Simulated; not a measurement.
# AlH12N3F6 — electrostatic potentials at the N nuclei

Cell: a Materials Project structure (computed, not necessarily an observed phase), atoms as given.

Space group Aea2 (No. 41); a = 9.0635, b = 9.0620, c = 8.8931 Å.

```
site  Wyckoff  site symmetry       x       y       z
  Al       4a            ..2  0.5000  0.0000  0.5006
  H3       8b              1  0.6906  0.8196  0.3215
  H7       8b              1  0.6816  0.1890  0.6824
 H11       8b              1  0.8206  0.6892  0.3174
 H15       8b              1  0.8116  0.3192  0.6793
 H19       8b              1  0.0635  0.9365  0.4308
 H23       8b              1  0.0657  0.0658  0.5655
 N27       8b              1  0.7508  0.7514  0.2503
 N31       4a            ..2  0.0000  0.0000  0.4999
 F33       4a            ..2  0.5000  0.0000  0.2955
 F35       4a            ..2  0.5000  0.0000  0.7061
 F37       8b              1  0.6927  0.9373  0.5008
 F41       8b              1  0.5626  0.1927  0.5011
```

One atom of each set is listed; the run and its k-mesh use a cell of 44 atoms with edges of 9.06, 6.35, 6.35 Å.

All values are calculated (DFT, PBE, plane waves and PAW, scalar-relativistic, 420 eV cutoff, Γ-centred 3×4×4 k-points, Fermi–Dirac smearing 0.02 eV), not measured.

The potential at a nucleus is that of all electrons and the other nuclei. A higher potential binds the core electrons more strongly, so differences between sites of one element are the initial-state part of core-level shifts.

Q: Rank the N sites by the potential at the nucleus, lowest first, and give each against the lowest.
A. N31: 4 H at 1.02 Å
B. N27: 4 H at 1.04 Å

A: B (0.00 V), A (0.28 V).

Timing: the run behind this (44 atoms in its input) took 1.7 min of wall time on one thread of Arm Neoverse V1. Command: `dft run input.yaml --threads 1 --pin off --max-ram 2560MiB --backend cpu --events-out ev --progress --plain --runs-dir out`. The host was shared with other jobs. The program was a development build.
